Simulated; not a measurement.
Runs of the program on Cs. The structure is cubic, space group Im-3m (No. 229). Conventional cell: a = 6.257 Å, b = 6.257 Å, c = 6.257 Å, α = 90.00°, β = 90.00°, γ = 90.00°.

| task | level | potentials or basis | spin | k mesh | smearing | gap on the mesh (eV) | pressure (GPa) |
| --- | --- | --- | --- | --- | --- | --- | --- |
| single point | r2SCAN+D4 | all-electron LAPW, scalar-relativistic | off | 6 × 6 × 6 | methfessel-paxton 0.1 eV | none | 0.0 |
| single point | RPBE | all-electron LAPW, scalar-relativistic | off | 6 × 6 × 6 | gaussian 0.02 eV | none | 0.2 |
| band structure | LDA+D3(BJ) | all-electron LAPW, relativistic spinors | SOC, no magnetisation | 5 × 5 × 5 | methfessel-paxton 0.2 eV | - | -0.5 |
| single point | PBE | all-electron LAPW, scalar-relativistic | off | 6 × 6 × 6 | gaussian 0.02 eV | none | (b) |
| atomic charges | PBEsol+D3(BJ) | all-electron LAPW, scalar-relativistic | off | 6 × 6 × 6 | methfessel-paxton 0.2 eV | none | (a) |

Alike in all rows: cell as given; cutoff (eV) 42; basis error allowed 0.001 eV/atom.

Q: Fill in the values left out.

A: (a) -0.3; (b) -0.1.

Caveats: pairwise dispersion overbinds metals, which lowers pressure and volume (some runs); the k mesh is thin for a metal, which can move the energy by tens of meV per atom (some runs); the dispersion damping was fitted for another functional or another form of the correction (some runs).

A k mesh can miss the band edges, and rows without SOC leave out spin-orbit coupling on Cs.

A gap of «none» marks a metal or a gap under the smearing width.

Timing: 5 timed runs behind this took 1.2 to 9.5 s of wall time each (median 1.5 s), on one thread of Intel Xeon at 2.7 GHz. Of these: RPBE single point, 1.2 s; PBE single point, 1.4 s; r2SCAN+D4 single point, 2.2 s; LDA+D3(BJ) band structure with spin-orbit coupling, 9.5 s. Each time covers all that its run computed. The hosts were shared, and the program was a development build.
